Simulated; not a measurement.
Runs of the program on KBr. It takes space group Fm-3m (No. 225, cubic). The conventional cell has a = 6.600 Å, b = 6.600 Å, c = 6.600 Å, α = 90.00°, β = 90.00°, γ = 90.00°. Around Br (site symmetry m-3m) lie 6 K at 3.30 Å. K (site symmetry m-3m) is surrounded by 6 Br at 3.30 Å.

```tsv
task	level	potentials or basis	spin	cell	k mesh	cutoff (eV)	smearing	relax f tol	relax max displacement	basis error allowed	other keys	gap on the mesh (eV)	pressure (GPa)	moment (μB)
relaxation of the atoms	RPBE+D3(BJ)	all-electron LAPW, non-relativistic	non-collinear, random start	atoms relaxed from: atoms moved at random, drawn with an rms of 0.1 Å	5 × 5 × 5	-	gaussian 0.01 eV	-	-	0.0005 eV/atom	-	5.00	-4.6	0.00
relaxation of the atoms	revPBE-LDA	all-electron LAPW, scalar-relativistic	non-collinear, random start	atoms relaxed from: cell strained at random	6 × 6 × 6	-	gaussian 0.01 eV	0.005	0.1	0.001 eV/atom	relax.f_tol = 0.005; relax.max_displacement = 0.1; …	4.80	3.5	0.00
relaxation of cell and atoms	revPBE+D4	all-electron LAPW, scalar-relativistic	off	relaxed	7 × 7 × 7	-	fixed	-	-	0.002 eV/atom	-	(a)	0.0	-
single point	r2SCAN+D3(BJ)	all-electron LAPW, scalar-relativistic	collinear, random start	as given	7 × 7 × 7	128	fermi-dirac 0.1 eV	-	-	0.001 eV/atom	-	5.08	-0.4	0.00
```

Task: Estimate the missing entries.

Result: (a) 4.58.

Caveats: an odd mesh through Γ misses points on the zone boundary, where band edges often lie (some runs); the starting moments weren't kept (some runs); relativity is left out, which matters for the heavier elements (some runs); the relaxation stopped at its first step, so nothing moved (some runs); the dispersion damping was fitted for another functional or another form of the correction (some runs).

A k mesh can miss the band edges, and the runs leave out spin-orbit coupling on Br.

Runs at the PBE level aren't shown here.

Wall time of the runs with 2 atoms in the input: revPBE+D4 cell relaxation, 14 s; r2SCAN+D3(BJ) single point, 24 s; RPBE+D3(BJ) relaxation, 4.1 min; revPBE-LDA relaxation, 4.5 min. They ran on one thread of Intel Xeon Platinum 8259CL (Skylake/Cascade Lake). Launch command: `dft run input.yaml --threads 1 --pin off --max-ram 2560MiB --backend cpu --events-out ev --progress --plain --runs-dir out`. Each time covers all that its run computed. The hosts were shared, so the times are rough. The program was a development build.
